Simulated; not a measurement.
# TiSi (Amm2): equation of state

How stiff is TiSi in PBE, and what volume does it want? The cell is scaled to several volumes.

Program: an electronic-structure code. These are calculated values, not measurements. Logs are shortened: lines on timing, memory, paths and dates and some standing lists are left out, and cuts for length are marked.

### Step 1. The crystal as given

Symmetry: Amm2, No. 38, orthorhombic system. Conventional cell: a = 3.799 Å, b = 3.613 Å, c = 4.279 Å, α = 90.00°, β = 90.00°, γ = 90.00°. Ti (site symmetry mm2) has 8 Si at 2.62 to 2.90 Å and 4 Ti at 2.80 Å as nearest neighbours. Around Si (site symmetry mm2) lie 8 Ti at 2.62 to 2.90 Å and 4 Si at 2.80 Å.

The cell comes from a database or a generator and needn't be the stable form of this composition.

### Step 2. Single point, PBE, 13.80 Å³/atom (volume scaled by 0.94)

Contents of input.yaml:

```yaml
crystal:
  lattice:
    - [3.7213976681, 0.0, 0.0]
    - [0.0, 1.7698152839, 2.0958058675]
    - [0.0, -1.7698152839, 2.0958058675]
  atoms:
    - { symbol: Ti, position: [0.0, 0.044836, 0.044836] }
    - { symbol: Si, position: [0.5, 0.556664, 0.556664] }
hamiltonian:
  xc: pbe
  pseudopotentials: { kind: paw }
kpoints:
  mp_grid: { grid: [7, 10, 10] }
scf:
  occupations: { method: fermi_dirac, width: 0.05 }
output:
  forces: true
  stress: true
  eigenvalues: true
```

Potentials or basis: built-in PAW.

On the command line:

```
$ dft run input.yaml --threads 2 --pin off --max-ram 5120MiB --backend cpu --events-out ev --progress --plain --runs-dir out
```

The log of the run:

```text
Warning: RAYON_NUM_THREADS=2 ignored (pool sized by the plan → 2); use --threads N
Engine: dft, aarch64-unknown-linux-gnu
Pseudopotentials: kind: paw
Pseudopotential: Ti, paw, valence charge 12, recommended cutoff 420 eV (normal), Ti.paw
Pseudopotential: Si, paw, valence charge 4, recommended cutoff 420 eV (normal), Si.paw
Functional definition: PBE
  parameter kappa = 0.804
  parameter beta = 0.06672455060314922
  exchange = pbe_x(kappa = kappa, mu = beta*pi^2/3)
  correlation = pbe_c(beta = beta)
Crystal: 2 atoms, lattice volume = 27.607 Å³
Basis set: ecut = 420 eV, 547 PW (Γ), exchange–correlation on 50×40×40 points (8 copies of the dense FFT grid, shifted against one another)
Bands: 12, of which v1, the nominal top of the filled ones, is band 8 counted from 1 (7 counted from 0)
Symmetry: 4 space group operations
Space group: Amm2 (ITA 38), of the structure as read, at distance tolerance 3.0e-5 Å
k-points: 124 of 700 (time reversal used)
Non-local potential: Ti, projectors of the file, l = 0: 3, l = 1: 2, l = 2: 3, l = 3: 1
Non-local potential: Si, projectors of the file, l = 0: 2, l = 1: 2, l = 2: 2
PAW form: soft (Blöchl's): semilocal exchange-correlation on the pseudo side does not see the compensation charge
PAW one-centre angular grid: Ti, 590 points (default); XC on 64 Gauss nodes
PAW one-centre angular grid: Si, 110 points (default); XC on 64 Gauss nodes
Initial density: superposition of atomic densities (neutral atoms: chi_scale 0, normalization atom), corrected by the library's trained network
Initial wavefunctions: pseudopotential atomic-orbital guess
Functional: x = pbe(κ = 0.804, μ = 0.2195149727645171), c = pbe(β = 0.06672455060314922)
SCF iter   1: F=—  HF=-3136.498313 eV  |F-HF|=—  |Δ(HF+E_count)|=         —  Δρ=4.35e-3  dr2=3.13e-3  ethr=1.77e-3  ⟨swp⟩=5.0  Hψ=8041  notcnv=0
preconditioner: auto → none  [metal: Δε(μ)=0.024 eV  Ē_g=6.494 eV  σ=0.050 eV  W_gap=0.12  n_scr=6 (ndim 8)  ℏωp=20.0 eV  f_vac=0.000  D(μ)=1.00/eV (n_scr^D=6)  sad-step TF]
SCF iter   2: F=—  HF=-3136.497618 eV  |F-HF|=—  |Δ(HF+E_count)|=   6.96e-4  Δρ=2.40e-3  dr2=1.09e-3  ethr=1.96e-5  ⟨swp⟩=1.2  Hψ=2544  notcnv=0
SCF iter   3: F=—  HF=-3136.497505 eV  |F-HF|=—  |Δ(HF+E_count)|=   1.13e-4  Δρ=2.50e-4  dr2=2.89e-5  ethr=6.84e-6  ⟨swp⟩=2.4  Hψ=2137  notcnv=0
SCF iter   4: F=—  HF=-3136.497499 eV  |F-HF|=—  |Δ(HF+E_count)|=   5.29e-6  Δρ=5.97e-5  dr2=8.89e-7  ethr=1.81e-7  ⟨swp⟩=2.0  Hψ=1957  notcnv=0
iter 5 did not close the SCF: its close was put off for the readings that it lacked (scf_convergence_deferred on its scf_iter line)
SCF iter   5: F=-3136.497499 eV  HF=-3136.497499 eV  |F-HF|=5.64e-8  |Δ(HF+E_count)|=   6.67e-8  Δρ=1.81e-5  dr2=8.77e-8  ethr=5.56e-9  ⟨swp⟩=2.5  Hψ=2196  notcnv=0
SCF iter   6: F=-3136.497499 eV  HF=-3136.497499 eV  |F-HF|=2.10e-9  |Δ(HF+E_count)|=   7.14e-9  Δρ=3.16e-6  dr2=3.62e-9  ethr=5.48e-10  ⟨swp⟩=2.8  Hψ=4901  notcnv=0
SCF 1 converged in 6 iterations: F = -3136.497499 eV  dr2 = 3.62e-9
SCF converged after 6 iterations
Free energy (F): -3136.497499 eV
Harris-Foulkes:  -3136.497499 eV  (|F-HF|=2.10e-9)
Internal energy: -3136.488958 eV  (E = F + TS)
E sigma→0 (E₀):  -3136.493228 eV
Entropy (-TS):   -0.008542 eV (-4.271 meV/atom)
Fermi energy:    14.211833 eV
--- Per-component energies (eV) ---
  E_band       = -113.995819
  E_kinetic    = 319.745159
  E_local      = -926.876209  (includes V_loc(G=0)·N_el)
  E_nonlocal   = 34.191973
  E_hartree    = 403.242171
  E_xc         = -155.818401
  E_vxc        = -172.981880  (∫ρ·V_xc dr)
  E_paw        = -1561.102338  (= ΣΔE_a)
  E_vpaw       = -174.560516  (= ΣTr[D̂ρ^β])
  E_aug_tail   = 0.000135  (compensation charges beyond the density's cutoff)
  E_ewald      = -1249.871447
  E_smearing   = -0.008542  (= −TS)
  E_closure    = -0.000000  (closes the sum)
  Σ components = -3136.497499   (vs F -3136.497499, Δ=0.00e0)
--- Forces (eV/Å), atoms counted from 1 ---
  atom   1  Ti     0.00000000     0.00000000     0.06368729
  atom   2  Si     0.00000000     0.00000000    -0.06368803
  max |Σ_I F_I| component: 7.39e-7 eV/Å
--- Stress (GPa, compression-positive) ---
       11.481104       0.000000       0.000000
        0.000000      10.156817       0.000000
        0.000000       0.000000       6.643559
  P = ⅓ Tr σ = 9.4272 GPa (94.272 kbar)
--- Band table (eV; the first three rows and the last of 124) ---
  k-point 0: bands = ["-42.2758", "-18.7103", "-18.2562", "-18.1263", "2.2277", "11.7300", "12.6808", "13.0777", "16.0071", "16.8047", "17.3094", "19.7795"]
  k-point 1: bands = ["-42.2676", "-18.7021", "-18.2927", "-18.1507", "2.4387", "11.8905", "12.5088", "13.0645", "16.2171", "16.8461", "17.0690", "18.6484"]
  k-point 2: bands = ["-42.2461", "-18.6805", "-18.4349", "-18.1654", "3.0598", "12.1139", "12.1533", "12.7849", "16.5504", "16.6501", "17.1193", "17.1799"]
  k-point 123: bands = ["-42.1097", "-18.7816", "-18.6803", "-18.5845", "9.1431", "9.9519", "10.8655", "11.6175", "15.9899", "16.5473", "17.7201", "18.7098"]
```

Wall time 1.7 s (2 threads of Arm Neoverse V2, shared host); peak memory 0.34 GiB.

Results:

```
Free energy            : -3136.4975 eV
Pressure               : 9.4 GPa
Largest force          : 0.064 eV/Å
Band gap on the k mesh : none (metal or under the smearing width)
```

### Step 3. Single point, PBE, 14.10 Å³/atom (volume scaled by 0.96)

Changes to input.yaml since step 2:

```diff
@@ -2,5 +2,5 @@
   lattice:
-    - [3.7213976681, 0.0, 0.0]
-    - [0.0, 1.7698152839, 2.0958058675]
-    - [0.0, -1.7698152839, 2.0958058675]
+    - [3.7476055574, 0.0, 0.0]
+    - [0.0, 1.7822791824, 2.11056555]
+    - [0.0, -1.7822791824, 2.11056555]
   atoms:
```

Potentials or basis: built-in PAW.

On the command line:

```
$ dft run input.yaml --threads 2 --pin off --max-ram 5120MiB --backend cpu --events-out ev --progress --plain --runs-dir out
```

It took 1.7 s on 2 threads of Arm Neoverse V2, shared host; peak memory 0.34 GiB.

It converged, with:

```
Free energy            : -3136.5255 eV
Pressure               : 5.9 GPa
Largest force          : 0.058 eV/Å
Band gap on the k mesh : none (metal or under the smearing width)
```

### Step 4. Single point, PBE, 14.39 Å³/atom (volume scaled by 0.98)

Changes to input.yaml since step 3:

```diff
@@ -2,5 +2,5 @@
   lattice:
-    - [3.7476055574, 0.0, 0.0]
-    - [0.0, 1.7822791824, 2.11056555]
-    - [0.0, -1.7822791824, 2.11056555]
+    - [3.7734519297, 0.0, 0.0]
+    - [0.0, 1.7945711514, 2.1251216345]
+    - [0.0, -1.7945711514, 2.1251216345]
   atoms:
```

On the command line:

```
$ dft run input.yaml --threads 2 --pin off --max-ram 5120MiB --backend cpu --events-out ev --progress --plain --runs-dir out
```

Wall time 1.8 s (2 threads of Arm Neoverse V2, shared host); peak memory 0.34 GiB.

The run converged. Its results:

```yaml
Free_energy: -3136.5413 eV
Pressure: 2.7 GPa
Largest_force: 0.051 eV/Å
Band_gap_on_the_k_mesh: none (metal or under the smearing width)
```

### Step 5. Single point, PBE, 14.68 Å³/atom

Changes to input.yaml since step 4:

```diff
@@ -2,5 +2,5 @@
   lattice:
-    - [3.7734519297, 0.0, 0.0]
-    - [0.0, 1.7945711514, 2.1251216345]
-    - [0.0, -1.7945711514, 2.1251216345]
+    - [3.798949, 0.0, 0.0]
+    - [0.0, 1.806697, 2.139481]
+    - [0.0, -1.806697, 2.139481]
   atoms:
```

On the command line:

```
$ dft run input.yaml --threads 2 --pin off --max-ram 5120MiB --backend cpu --events-out ev --progress --plain --runs-dir out
```

Run time: 1.8 s. Hardware: 2 threads of Arm Neoverse V2, shared host; peak memory 0.34 GiB.

It converged, with:

* Free energy: -3136.5461 eV
* Pressure: -0.1 GPa
* Largest force: 0.045 eV/Å
* Band gap on the k mesh: none (metal or under the smearing width)

### Step 6. Single point, PBE, 14.98 Å³/atom (volume scaled by 1.02)

Changes to input.yaml since step 5:

```diff
@@ -2,5 +2,5 @@
   lattice:
-    - [3.798949, 0.0, 0.0]
-    - [0.0, 1.806697, 2.139481]
-    - [0.0, -1.806697, 2.139481]
+    - [3.8241083359, 0.0, 0.0]
+    - [0.0, 1.8186622295, 2.1536501613]
+    - [0.0, -1.8186622295, 2.1536501613]
   atoms:
```

Potentials or basis: built-in PAW.

On the command line:

```
$ dft run input.yaml --threads 2 --pin off --max-ram 5120MiB --backend cpu --events-out ev --progress --plain --runs-dir out
```

Wall time 1.8 s (2 threads of Arm Neoverse V2, shared host); peak memory 0.34 GiB.

It converged, with:

- Free energy: -3136.5408 eV
- Pressure: -2.7 GPa
- Largest force: 0.038 eV/Å
- Band gap on the k mesh: none (metal or under the smearing width)

### Step 7. Single point, PBE, 15.27 Å³/atom (volume scaled by 1.04)

Changes to input.yaml since step 6:

```diff
@@ -2,5 +2,5 @@
   lattice:
-    - [3.8241083359, 0.0, 0.0]
-    - [0.0, 1.8186622295, 2.1536501613]
-    - [0.0, -1.8186622295, 2.1536501613]
+    - [3.848940904, 0.0, 0.0]
+    - [0.0, 1.8304720554, 2.1676352944]
+    - [0.0, -1.8304720554, 2.1676352944]
   atoms:
```

On the command line:

```
$ dft run input.yaml --threads 2 --pin off --max-ram 5120MiB --backend cpu --events-out ev --progress --plain --runs-dir out
```

It took 1.8 s on 2 threads of Arm Neoverse V2, shared host; peak memory 0.34 GiB.

It converged, with:

```yaml
Free_energy: -3136.5264 eV
Pressure: -5.1 GPa
Largest_force: 0.032 eV/Å
Band_gap_on_the_k_mesh: none (metal or under the smearing width)
```

### Step 8. Single point, PBE, 15.57 Å³/atom (volume scaled by 1.06)

Changes to input.yaml since step 7:

```diff
@@ -2,5 +2,5 @@
   lattice:
-    - [3.848940904, 0.0, 0.0]
-    - [0.0, 1.8304720554, 2.1676352944]
-    - [0.0, -1.8304720554, 2.1676352944]
+    - [3.8734571121, 0.0, 0.0]
+    - [0.0, 1.8421314274, 2.1814422609]
+    - [0.0, -1.8421314274, 2.1814422609]
   atoms:
```

On the command line:

```
$ dft run input.yaml --threads 2 --pin off --max-ram 5120MiB --backend cpu --events-out ev --progress --plain --runs-dir out
```

It took 1.8 s on 2 threads of Arm Neoverse V2, shared host; peak memory 0.34 GiB.

The run converged. Its results:

```
Free energy            : -3136.5039 eV
Pressure               : -7.2 GPa
Largest force          : 0.026 eV/Å
Band gap on the k mesh : none (metal or under the smearing width)
```

### Step 9. Equation of state, PBE

Potentials or basis: built-in PAW.

No new run: the results of the series are fitted here.

What came out:

| Quantity | Value |
| --- | --- |
| Equilibrium volume | 14.67 Å³/atom |
| Bulk modulus at fixed shape and positions | 137 GPa |
| Pressure derivative of the bulk modulus | 4.1 |

Energy against volume, from the lowest point:
| volume (Å³/atom) | energy (meV/atom) |
| --- | --- |
| 13.803 | 24.28 |
| 14.097 | 10.26 |
| 14.391 | 2.36 |
| 14.684 | 0.00 |
| 14.978 | 2.65 |
| 15.272 | 9.83 |
| 15.566 | 21.08 |

Caveat: the cell was scaled at fixed shape and fractional positions, which overstates the stiffness of a crystal with free parameters, most of all of layers and chains.
